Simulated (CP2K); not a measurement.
# W2C (P-3m1) in CP2K: equation of state

How stiff is W2C in PBE, and what volume does it want? The cell is scaled to several volumes.

Program: CP2K 2026.2. These are calculated values, not measurements. Logs are shortened: lines on timing, memory, paths and dates and some standing lists are left out, and cuts for length are marked.

## 1. The crystal as given

It takes space group P-3m1 (No. 164, trigonal). Conventional cell: a = 3.070 Å, b = 3.070 Å, c = 4.678 Å, α = 90.00°, β = 90.00°, γ = 120.00°. Around W (site symmetry 3m) lie 3 C at 2.13 Å. Around C (site symmetry -3m) lie 6 W at 2.13 Å.

The cell comes from a database or a generator and needn't be the stable form of this composition.

## 2. Single point, PBE, 12.73 Å³/atom

Contents of w2c_eos.inp:

```
&GLOBAL
  PROJECT w2c_eos
  RUN_TYPE ENERGY_FORCE
  PRINT_LEVEL LOW
&END GLOBAL
&FORCE_EVAL
  METHOD QS
  STRESS_TENSOR ANALYTICAL
  &DFT
    BASIS_SET_FILE_NAME BASIS_MOLOPT_UZH
    POTENTIAL_FILE_NAME POTENTIAL_UZH
    &MGRID
      CUTOFF 450
      REL_CUTOFF 60
      NGRIDS 4
    &END MGRID
    &QS
      METHOD GPW
      EPS_DEFAULT 1.0E-10
    &END QS
    &KPOINTS
      SCHEME MONKHORST-PACK 10 10 6
      GAMMA_CENTERED T
      SYMMETRY T
      SYMMETRY_BACKEND SPGLIB
    &END KPOINTS
    &SCF
      SCF_GUESS ATOMIC
      EPS_SCF 1.0E-6
      MAX_SCF 100
      ADDED_MOS 18
      CHOLESKY OFF
      EPS_EIGVAL 1.0E-7
      &DIAGONALIZATION ON
        ALGORITHM STANDARD
      &END DIAGONALIZATION
      &MIXING ON
        METHOD BROYDEN_MIXING
        ALPHA 0.4
        BETA 1.5
        NBUFFER 8
      &END MIXING
      &SMEAR ON
        METHOD FERMI_DIRAC
        ELECTRONIC_TEMPERATURE [K] 580.226
      &END SMEAR
    &END SCF
    &XC
      &XC_FUNCTIONAL
        &GGA_X_PBE
        &END GGA_X_PBE
        &GGA_C_PBE
        &END GGA_C_PBE
      &END XC_FUNCTIONAL
    &END XC
    &PRINT
      &KPOINTS ON
      &END KPOINTS
      &MULLIKEN ON
      &END MULLIKEN
      &MO ON
        ENERGIES T
        OCCUPATION_NUMBERS T
        &EACH
          QS_SCF 0
        &END EACH
        ADD_LAST NUMERIC
      &END MO
    &END PRINT
  &END DFT
  &SUBSYS
    &CELL
      ABC 3.0700456420 3.0700456420 4.6784280000
      ALPHA_BETA_GAMMA 90.0000000000 90.0000000000 120.0000000005
      PERIODIC XYZ
    &END CELL
    &COORD
      W   1.5350228212 0.8862458388 1.1867721523
      W   -0.0000000002 1.7724916779 3.4916558477
      C   0.0000000000 0.0000000000 0.0000000000
    &END COORD
    &KIND W
      BASIS_SET TZVP-MOLOPT-PBE-GTH-q14
      POTENTIAL GTH-PBE-q14
    &END KIND
    &KIND C
      BASIS_SET TZVP-MOLOPT-PBE-GTH-q4
      POTENTIAL GTH-PBE-q4
    &END KIND
    &PRINT
      &ATOMIC_COORDINATES ON
      &END ATOMIC_COORDINATES
      &CELL ON
      &END CELL
    &END PRINT
  &END SUBSYS
  &PRINT
    &FORCES ON
    &END FORCES
    &STRESS_TENSOR ON
    &END STRESS_TENSOR
  &END PRINT
&END FORCE_EVAL
```

Potentials or basis: POTENTIAL_UZH W GTH-PBE-q14, C GTH-PBE-q4; TZVP-MOLOPT-PBE-GTH basis.

Started as:

```
OMP_NUM_THREADS=1 cp2k.psmp -i w2c_eos.inp -o w2c_eos.out
```

w2c_eos.out:

```text

 CP2K| version string:                                       CP2K version 2026.2
 CP2K| Input file name                                               w2c_eos.inp

 GLOBAL| Force Environment number                                              1
 GLOBAL| Basis set file name                                    BASIS_MOLOPT_UZH
 GLOBAL| Potential file name                                       POTENTIAL_UZH
 GLOBAL| MM Potential file name                                     MM_POTENTIAL
 GLOBAL| Coordinate file name                                      __STD_INPUT__
 GLOBAL| Method name                                                        CP2K
 GLOBAL| Project name                                                    w2c_eos
 GLOBAL| Run type                                                   ENERGY_FORCE
 GLOBAL| FFT library                                                       FFTW3
[... 6 lines left out ...]
 GLOBAL| Total number of message passing processes                             1
 GLOBAL| Number of threads for this process                                    1
 GLOBAL| CPU model name                                                  UNKNOWN

 CELL| Volume [angstrom^3]:                                            38.187414
 CELL| Vector a [angstrom]:       3.070     0.000     0.000   |a| =     3.070046
 CELL| Vector b [angstrom]:      -1.535     2.659     0.000   |b| =     3.070046
 CELL| Vector c [angstrom]:       0.000     0.000     4.678   |c| =     4.678428
 CELL| Angle (b,c), alpha [degree]:                                    90.000000
 CELL| Angle (a,c), beta  [degree]:                                    90.000000
 CELL| Angle (a,b), gamma [degree]:                                   120.000000
 CELL| Numerically orthorhombic:                                              NO
 CELL| Periodicity                                                           XYZ

 CELL_REF| Volume [angstrom^3]:                                        38.187414
 CELL_REF| Vector a [angstrom     3.070     0.000     0.000   |a| =     3.070046
 CELL_REF| Vector b [angstrom    -1.535     2.659     0.000   |b| =     3.070046
 CELL_REF| Vector c [angstrom     0.000     0.000     4.678   |c| =     4.678428
 CELL_REF| Angle (b,c), alpha [degree]:                                90.000000
 CELL_REF| Angle (a,c), beta  [degree]:                                90.000000
 CELL_REF| Angle (a,b), gamma [degree]:                               120.000000
 CELL_REF| Numerically orthorhombic:                                          NO
 CELL_REF| Periodicity                                                       XYZ
[... 10 lines left out ...]

  Total number of            - Atomic kinds:                                   2
                             - Atoms:                                          3
                             - Shell sets:                                     3
                             - Shells:                                        29
                             - Primitive Cartesian functions:                 17
                             - Cartesian basis functions:                    100
                             - Spherical basis functions:                     87

  Maximum angular momentum of- Orbital basis functions:                        3
                             - Local part of the GTH pseudopotential:          2
                             - Non-local part of the GTH pseudopotential:      4

 MODULE QUICKSTEP: ATOMIC COORDINATES IN ANGSTROM

   Atom Kind Element         X             Y             Z       Z(eff)     Mass
      1    1 W    74      1.535023      0.886246      1.186772  14.0000 183.8400
      2    1 W    74     -0.000000      1.772492      3.491656  14.0000 183.8400
      3    2 C     6      0.000000      0.000000      0.000000   4.0000  12.0107

 SCF PARAMETERS         Density guess:                                    ATOMIC
[... 9 lines left out ...]
                        --------------------------------------------------------
                        level_shift [a.u.]:                             0.000000
                        added MOs                                        18    0
                        --------------------------------------------------------
                        Mixing method:                            BROYDEN_MIXING
                                                charge density mixing in g-space
                        --------------------------------------------------------
                        Smear method:                                FERMI_DIRAC
                        Electronic temperature [K]:                        580.2
                        Electronic temperature [a.u.]:                  1.84E-03
                        Accuracy threshold:                             1.00E-10
                        --------------------------------------------------------
                        No outer SCF

 *******************************************************************************
                                    Kpoints
 *******************************************************************************
 BRILLOUIN| K-point scheme                                        Monkhorst-Pack
 BRILLOUIN| K-Point grid                                            10   10    6
 BRILLOUIN| Gamma-centered k-point mesh                                     ON
 BRILLOUIN| K-point symmetry accuracy                               0.100000E-05
 BRILLOUIN| K-Point point group symmetrization                                ON
 BRILLOUIN| Symmetry backend                                             SPGLIB
 BRILLOUIN| Symmetry reduction method                                    SPGLIB
 BRILLOUIN| Wavefunction type                                            COMPLEX
 BRILLOUIN| List of Kpoints [2 Pi/Bohr]                                       72
 BRILLOUIN| Number           Weight            X              Y              Z
 BRILLOUIN|     1           0.02000       -0.40000       -0.40000       -0.33333
 BRILLOUIN|     2           0.02000       -0.40000       -0.40000       -0.16667
 BRILLOUIN|     3           0.01000       -0.40000       -0.40000        0.00000
 BRILLOUIN|     4           0.01000       -0.40000       -0.40000        0.50000
 BRILLOUIN|     5           0.02000       -0.40000       -0.30000       -0.33333
 BRILLOUIN|     6           0.02000       -0.40000       -0.30000       -0.16667
[... 32 lines left out ...]
 BRILLOUIN|    39           0.01000       -0.30000        0.00000        0.00000
 BRILLOUIN|    40           0.01000       -0.30000        0.00000        0.16667
 [... further k-points ...]
 *******************************************************************************

 Extrapolation method: initial_guess

 Number of electrons:                                                         32
 Number of occupied orbitals:                                                 16
 Number of molecular orbitals:                                                34

 Number of orbital functions:                                                 87
 Number of independent orbital functions:                                     87

 SCF WAVEFUNCTION OPTIMIZATION

  Step     Update method      Time    Convergence         Total energy    Change
  ------------------------------------------------------------------------------
     1 NoMix/Diag. 0.40E+00    9.1     1.97012587      -143.1576354849 -1.43E+02
     2 Broy./Diag. 0.40E+00    8.1     0.18870195      -142.9976892823  1.60E-01
     3 Broy./Diag. 0.40E+00    8.1     0.14523646      -142.5736080394  4.24E-01
     4 Broy./Diag. 0.40E+00    8.2     0.01045359      -142.1455952713  4.28E-01
     5 Broy./Diag. 0.40E+00    8.2     0.00402168      -142.0128154075  1.33E-01
     6 Broy./Diag. 0.40E+00    8.2     0.00116807      -141.9899158045  2.29E-02
     7 Broy./Diag. 0.40E+00    8.2     0.00052844      -141.9951326919 -5.22E-03
     8 Broy./Diag. 0.40E+00    8.2     0.00005171      -141.9965238776 -1.39E-03
     9 Broy./Diag. 0.40E+00    8.2     0.00001998      -141.9965948145 -7.09E-05
    10 Broy./Diag. 0.40E+00    8.2     0.00001425      -141.9965533548  4.15E-05
    11 Broy./Diag. 0.40E+00    8.2     0.00000314      -141.9965382859  1.51E-05
    12 Broy./Diag. 0.40E+00    8.2     0.00000219      -141.9965435687 -5.28E-06
    13 Broy./Diag. 0.40E+00    8.1     0.00000010      -141.9965450191 -1.45E-06

  *** SCF run converged in    13 steps ***

  Electronic density on regular grids:        -31.9999999998        0.0000000002
  Core density on regular grids:               31.9999999968       -0.0000000032
  Total charge density on r-space grids:       -0.0000000029
  Total charge density g-space grids:          -0.0000000029

  Overlap energy of the core charge distribution:               0.00000002164693
  Self energy of the core charge distribution:               -217.98736561509037
  Core Hamiltonian energy:                                     48.44405479980892
  Hartree energy:                                              44.72438835855155
  Exchange-correlation energy:                                -17.17691854382656
  Electronic entropic energy:                                  -0.00070404029205
  Fermi energy:                                                 0.57416523072796

  Total energy:                                              -141.99654501909285
  Total energy (extrapolated to T->0):                       -141.99619299894684

 MO| EIGENVALUES AND OCCUPATION NUMBERS FOR K POINT 1
 MO|
 MO|  Index      Eigenvalue [a.u.]        Eigenvalue [eV]             Occupation
 MO|      1              -2.165355             -58.922311               2.000000
 MO|      2              -2.165061             -58.914305               2.000000
 MO|      3              -0.878251             -23.898421               2.000000
 MO|      4              -0.875641             -23.827413               2.000000
 MO|      5              -0.869376             -23.656919               2.000000
 MO|      6              -0.864398             -23.521467               2.000000
[... 26 lines left out ...]
 MO|     33               1.390802              37.845641               0.000000
 MO|     34               1.482360              40.337068               0.000000
 MO| Sum:                                                              31.999978
 MO| E(Fermi):            0.574165 a.u.         15.623830 eV
[... 489 lines left out ...]
 MO|      6              -0.863242             -23.490001               2.000000
[... 26 lines left out ...]
 MO|     33               1.389535              37.811172               0.000000
 MO|     34               1.448914              39.426961               0.000000
 MO| Sum:                                                              32.000000
 MO| E(Fermi):            0.574165 a.u.         15.623830 eV

 [... the levels of further k-points ...]

 !-----------------------------------------------------------------------------!
                     Mulliken Population Analysis

 #  Atom  Element  Kind  Atomic population                           Net charge
       1     W        1         14.006471                             -0.006471
       2     W        1         14.006460                             -0.006460
       3     C        2          3.987069                              0.012931
 # Total charge                             32.000000                  0.000000

 !-----------------------------------------------------------------------------!

 ENERGY| Total FORCE_EVAL ( QS ) energy [hartree]           -141.996543555740487

 FORCES| Atomic forces [hartree/bohr]
 FORCES|   Atom     x               y               z               |f|
 FORCES|      1 -4.15002594E-09  6.96213149E-09 -3.14125152E-04   3.14125152E-04
 FORCES|      2  4.78273372E-09 -8.21847148E-09  3.14125709E-04   3.14125709E-04
 FORCES|      3 -6.31187591E-10  1.25453415E-09 -5.54990467E-10   1.51005567E-09
 FORCES| Sum     1.52019265E-12 -1.80583915E-12  2.20310202E-12
 FORCES| Total atomic force                                       3.22888514E-12

 STRESS| Analytical stress tensor [bar]
 STRESS|                        x                   y                   z
 STRESS|      x       -4.41138969421E+04  -5.09162814066E-02   3.52075118731E-03
 STRESS|      y       -5.09162814066E-02  -4.41139971525E+04   4.76475148495E-02
 STRESS|      z        3.52075118731E-03   4.76475148495E-02  -3.18418183064E+04
 STRESS| 1/3 Trace                                            -4.00232374670E+04
 STRESS| Determinant                                          -6.19654624164E+13

 STRESS| Eigenvectors and eigenvalues of the analytical stress tensor [bar]
 STRESS|                        1                   2                   3
 STRESS| Eigenvalues  -4.41140184827E+04  -4.41138756120E+04  -3.18418183062E+04
 STRESS|      x           0.386389077671      0.922335882776      0.000000286875
 STRESS|      y           0.922335882769     -0.386389077669      0.000003882562
 STRESS|      z          -0.000003691872      0.000001235585      0.999999999992
```

Wall time 2.2 min (1 thread of Arm Neoverse V1, shared host); peak memory 0.42 GiB.

What came out:

* Free energy: -3863.9225 eV
* Pressure: -4.0 GPa
* Largest force: 0.016 eV/Å
* Band gap on the k mesh: none (metal or under the smearing width)
* Mulliken charges: W -0.01; C +0.01 e

Caveat: Mulliken charges move with the basis; the basis of atomic orbitals isn't converged, which shifts pressures, moduli and gaps.

## 3. Single point, PBE, 12.47 Å³/atom (volume scaled by 0.98)

Edit w2c_eos.inp of step 2 so:

```diff
@@ -11,2 +11,3 @@
     POTENTIAL_FILE_NAME POTENTIAL_UZH
+    WFN_RESTART_FILE_NAME previous-RESTART.kp
     &MGRID
@@ -27,3 +28,3 @@
     &SCF
-      SCF_GUESS ATOMIC
+      SCF_GUESS RESTART
       EPS_SCF 1.0E-6
@@ -72,4 +73,4 @@
     &CELL
-      ABC 3.0700456420 3.0700456420 4.6784280000
-      ALPHA_BETA_GAMMA 90.0000000000 90.0000000000 120.0000000005
+      ABC 3.0494406880 3.0494406880 4.6470282083
+      ALPHA_BETA_GAMMA 90.0000000000 90.0000000000 120.0000000004
       PERIODIC XYZ
@@ -77,4 +78,4 @@
     &COORD
-      W   1.5350228212 0.8862458388 1.1867721523
-      W   -0.0000000002 1.7724916779 3.4916558477
+      W   1.5247203442 0.8802977009 1.1788069986
+      W   -0.0000000002 1.7605954022 3.4682212097
       C   0.0000000000 0.0000000000 0.0000000000
```

Potentials or basis: POTENTIAL_UZH W GTH-PBE-q14, C GTH-PBE-q4; TZVP-MOLOPT-PBE-GTH basis.

Started as:

```
OMP_NUM_THREADS=1 cp2k.psmp -i w2c_eos.inp -o w2c_eos.out
```

It took 1.8 min on 1 thread of Arm Neoverse V1, shared host; peak memory 0.43 GiB.

It converged, with:

```yaml
Free_energy: -3863.9257 eV
Pressure: 2.8 GPa
Largest_force: 0.160 eV/Å
Band_gap_on_the_k_mesh: none (metal or under the smearing width)
Mulliken_charges: W -0.01; C +0.03 e
```

Caveat: Mulliken charges move with the basis; the basis of atomic orbitals isn't converged, which shifts pressures, moduli and gaps.

## 4. Single point, PBE, 12.98 Å³/atom (volume scaled by 1.02)

Edit w2c_eos.inp of step 3 so:

```diff
@@ -73,4 +73,4 @@
     &CELL
-      ABC 3.0494406880 3.0494406880 4.6470282083
-      ALPHA_BETA_GAMMA 90.0000000000 90.0000000000 120.0000000004
+      ABC 3.0903776626 3.0903776626 4.7094118698
+      ALPHA_BETA_GAMMA 90.0000000000 90.0000000000 120.0000000000
       PERIODIC XYZ
@@ -78,4 +78,4 @@
     &COORD
-      W   1.5247203442 0.8802977009 1.1788069986
-      W   -0.0000000002 1.7605954022 3.4682212097
+      W   1.5451888315 0.8921151876 1.1946317996
+      W   -0.0000000002 1.7842303755 3.5147800702
       C   0.0000000000 0.0000000000 0.0000000000
```

Started as:

```
OMP_NUM_THREADS=1 cp2k.psmp -i w2c_eos.inp -o w2c_eos.out
```

Run time: 1.8 min. Hardware: 1 thread of Arm Neoverse V1, shared host; peak memory 0.43 GiB.

Results (log left out):

```yaml
Free_energy: -3863.8886 eV
Pressure: -10.1 GPa
Largest_force: 0.179 eV/Å
Band_gap_on_the_k_mesh: none (metal or under the smearing width)
```

Caveat: Mulliken charges move with the basis; the basis of atomic orbitals isn't converged, which shifts pressures, moduli and gaps.

## 5. Single point, PBE, 12.22 Å³/atom (volume scaled by 0.96)

Edit w2c_eos.inp of step 4 so:

```diff
@@ -73,3 +73,3 @@
     &CELL
-      ABC 3.0903776626 3.0903776626 4.7094118698
+      ABC 3.0285534524 3.0285534524 4.6151982490
       ALPHA_BETA_GAMMA 90.0000000000 90.0000000000 120.0000000000
@@ -78,4 +78,4 @@
     &COORD
-      W   1.5451888315 0.8921151876 1.1946317996
-      W   -0.0000000002 1.7842303755 3.5147800702
+      W   1.5142767264 0.8742680754 1.1707327246
+      W   -0.0000000002 1.7485361511 3.4444655244
       C   0.0000000000 0.0000000000 0.0000000000
```

Started as:

```
OMP_NUM_THREADS=1 cp2k.psmp -i w2c_eos.inp -o w2c_eos.out
```

Run time: 2.1 min. Hardware: 1 thread of Arm Neoverse V1, shared host; peak memory 0.43 GiB.

It converged, with:

| Property | Result |
| --- | --- |
| Free energy | -3863.8949 eV |
| Pressure | 10.3 GPa |
| Largest force | 0.351 eV/Å |
| Band gap on the k mesh | none (metal or under the smearing width) |
| Mulliken charges | W -0.02; C +0.04 e |

Caveat: Mulliken charges move with the basis; the basis of atomic orbitals isn't converged, which shifts pressures, moduli and gaps.

(Continued in part 2 of 2.)
